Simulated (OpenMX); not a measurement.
Runs of OpenMX 3.8.5 on TiH2. All rows change the cell; the cell of one of them follows. It takes space group I4/mmm (No. 139, tetragonal). Conventional cell: a = 3.193 Å, b = 3.193 Å, c = 4.310 Å, α = 90.00°, β = 90.00°, γ = 90.00°. Around Ti (site symmetry 4/mmm) lie 8 H at 1.93 Å. H (site symmetry -4m2) has 4 Ti at 1.93 Å and 2 H at 2.15 Å as nearest neighbours. 

```csv
cell,gap on the mesh (eV),pressure (GPa),largest force (eV/Å)
"strain zz of 0.01 (engineering), atoms clamped",none,-12.3,-
"strain zz of -0.01 (engineering), atoms clamped",none,-9.9,-
"strain xx of -0.01 (engineering), atoms clamped",none,(a),0.04
"strain xz of 0.01 (engineering), atoms clamped",none,-11.1,0.04
"strain xz of -0.01 (engineering), atoms clamped",none,-11.1,0.04
"strain yz of -0.01 (engineering), atoms clamped",none,-11.1,0.04
"strain xy of 0.01 (engineering), atoms clamped",none,-11.1,-
"strain yz of 0.01 (engineering), atoms clamped",none,-11.1,0.04
```

Alike in all rows: task single point; level LDA; potentials or basis OpenMX 2013 LDA set, Ti7.0-s3p2d1, H6.0-s2p1, fixed grid of 30 × 30 × 27 points; no spin polarisation; k mesh 13 × 13 × 13; smearing fermi-dirac 0.05 eV.

**Question.** Fill in the values left out.

**Answer.** (a) -9.8.

Caveats: the transition metal has a single d function, too few for pressures, volumes and moments; the basis of atomic orbitals isn't converged, which shifts pressures, moduli and gaps.

A gap of «none» marks a metal or a gap under the smearing width.

Run times: 8 timed runs behind this (LDA single point; inputs of 3 atoms) needed 96 to 98 s of wall time each (median 97 s), on one thread of Arm Neoverse V1. Launch command: `openmx TiH2.dat -nt 1 > TiH2.std`. The hosts were shared with other jobs.
